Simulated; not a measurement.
Wanted: the native input for a run.

```
Task                                : phonons
Functional                          : PBEsol
Potentials or basis                 : built-in PAW
Cutoff                              : 420 eV (not typed: the program's choice for these potentials)
k mesh                              : 8 × 8 × 8
Occupations                         : fermi-dirac, width 0.05 eV
Spin                                : no spin polarisation
q mesh                              : 2 × 2 × 2
Path                                : [["G", "X", "W", "K", "G", "L", "U", "W", "L", "K"], ["U", "X"]]
Points for each segment of the path : 8
```

The system is HgS.

```
Hg S
1.0
     0.00000    2.79076    2.79076
     2.79076    0.00000    2.79076
     2.79076    2.79076    0.00000
Hg S
1 1
Direct
  0.00000 0.00000 0.00000
  0.50000 0.50000 0.50000
```

Measurements of this composition are mostly on another form, of space group No. 152.

One way to write it, as run:

input.yaml

```yaml
crystal:
  lattice:
    - [0.0, 2.790765, 2.790765]
    - [2.790765, 0.0, 2.790765]
    - [2.790765, 2.790765, 0.0]
  atoms:
    - { symbol: Hg, position: [0.0, 0.0, 0.0] }
    - { symbol: S, position: [0.5, 0.5, 0.5] }
hamiltonian:
  xc: pbesol
  pseudopotentials: { kind: paw }
kpoints:
  mp_grid: { grid: [8, 8, 8] }
scf:
  occupations: { method: fermi_dirac, width: 0.05 }
phonons:
  method: dfpt
  qmesh: [2, 2, 2]
  temperatures: { t_max: 1000, t_step: 100 }
  qpath:
    path:
      - [[0.0, 0.0, 0.0], [0.5, 0.0, 0.5], [0.5, 0.25, 0.75], [0.375, 0.375, 0.75], [0.0, 0.0, 0.0], [0.5, 0.5, 0.5], [0.625, 0.25, 0.625], [0.5, 0.25, 0.75], [0.5, 0.5, 0.5], [0.375, 0.375, 0.75]]
      - [[0.625, 0.25, 0.625], [0.5, 0.0, 0.5]]
    npoints: 8
```

Potentials or basis: built-in PAW.

Run with:

```sh
$ dft run input.yaml --threads 2 --pin off --max-ram 5120MiB --backend cpu --events-out ev --progress --plain --runs-dir out
```

Results of the run:

```
Band gap on the k mesh   : none (metal or under the smearing width)
Highest phonon frequency : 224 cm⁻¹
Most unstable mode       : 113i cm⁻¹
```

Caveat: some modes are imaginary; the q mesh is small, so phonon branches between its points and thermal values are rough.

Wall time 15 s on 2 threads of INTEL(R) XEON(R) PLATINUM 8581C CPU @ 2.30GHz (Emerald Rapids), with other jobs on the host, peak memory 0.67 GiB.
